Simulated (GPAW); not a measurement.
SnSeS:

```
Sn Se S
1.0
     3.76020    0.00000    0.00000
    -1.88010    3.25643    0.00000
     0.00000    0.00000    6.36403
Sn Se S
1 1 1
Direct
  0.33333 0.66667 0.00765
  0.00000 0.00000 0.75771
  0.66667 0.33333 0.23464
```

The cell comes from a database or a generator and needn't be the stable form of this composition.

```yaml
Program: GPAW 26.7.0
Task: single point
Functional: PBEsol
Potentials_or_basis: PAW data sets generated in the run's folder for this functional
Cutoff: 600 eV
Basis: pw
k_mesh: 8 × 8 × 4
Occupations: fermi-dirac, width 0.05 eV
Spin: no spin polarisation
```

On this cell: pressure -0.9 GPa; largest force 0.027 eV/Å; band gap on the k mesh 0.94 eV, indirect (least direct gap 1.32 eV).

The same run follows on a disturbed copy (atoms moved at random, drawn with an rms of 0.05 Å):

```
Sn Se S
1.0
     3.76020    0.00000    0.00000
    -1.88010    3.25643    0.00000
     0.00000    0.00000    6.36403
Sn Se S
1 1 1
Direct
  0.32492 0.64884 0.00500
  0.00258 0.00641 0.75804
  0.65970 0.32784 0.23482
```

Q: What changes?

A: The energy moves by +5.4 meV/atom; pressure -0.8 GPa; largest force 0.492 eV/Å; band gap on the k mesh 0.88 eV, indirect (least direct gap 1.30 eV).

Forces in eV/Å, atoms in the order of the input:
```
Sn  -0.059  0.372  0.317
Se   0.001 -0.304 -0.214
S    0.058 -0.068 -0.103
```

Stress tensor (GPa, compression positive):
```
-1.36  0.00  0.16
 0.00 -0.85  0.73
 0.16  0.73 -0.09
```

Caveats: spin-orbit coupling is left out, which moves the levels of the heavy elements; this functional lacks dispersion, which binds the layers, so the pressure and a relaxed spacing across them are unreliable (some runs).

A k mesh can miss the band edges.

Of two timed runs behind this (PBEsol single point; inputs of 3 atoms), the shorter needed 51 s of wall time and the longer 2.9 min, on one thread of Arm Neoverse V1. The hosts were shared with other jobs.
